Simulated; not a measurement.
The system is VRu.

```
Ru V
1.0
     2.99000    0.00000    0.00000
     0.00000    2.99000    0.00000
     0.00000    0.00000    2.99000
Ru V
1 1
Direct
  0.00000 0.00000 0.00000
  0.50000 0.50000 0.50000
```

Base run:

* Program: an electronic-structure code
* Functional: LDA
* Potentials or basis: built-in PAW
* Cutoff: 420 eV (not typed: the program's choice for these potentials)
* k mesh: 7 × 7 × 7
* Occupations: fermi-dirac, width 0.05 eV
* Spin: collinear spin, ferromagnetic start
* Starting moments: [1.0, 2.0] μB

Its results: band gap on the k mesh none (metal or under the smearing width); pressure -11.3 GPa; net moment 0.00 μB per cell.

Q: The run is repeated on the same cell with these changes: functional from LDA to r2SCAN; cutoff from 420 eV (not typed: the program's choice for these potentials) to 500 eV (not typed: the program's choice for these potentials). What comes out?

A: Band gap on the k mesh none (metal or under the smearing width); pressure 1.3 GPa; net moment 0.74 μB per cell; site moments Ru -0.20; V +0.86 μB.

Caveats: the PAW data sets come from PBE, with cores solved anew for the run's functional, which leaves a small shift of forces and pressure; the starting moments weren't kept; the magnetic or orbital state may not be the lowest (some runs).

Wall time of the runs with 2 atoms in the input: LDA band structure, 2.6 s; r2SCAN band structure, 7.7 s. They ran on 2 threads of Arm Neoverse V2. Launch command: `dft run input.yaml --threads 2 --pin off --max-ram 5632MiB --backend cpu --events-out ev --progress --plain --runs-dir out`. Each time covers all that its run computed. The hosts were shared with other jobs. The program was a development build.
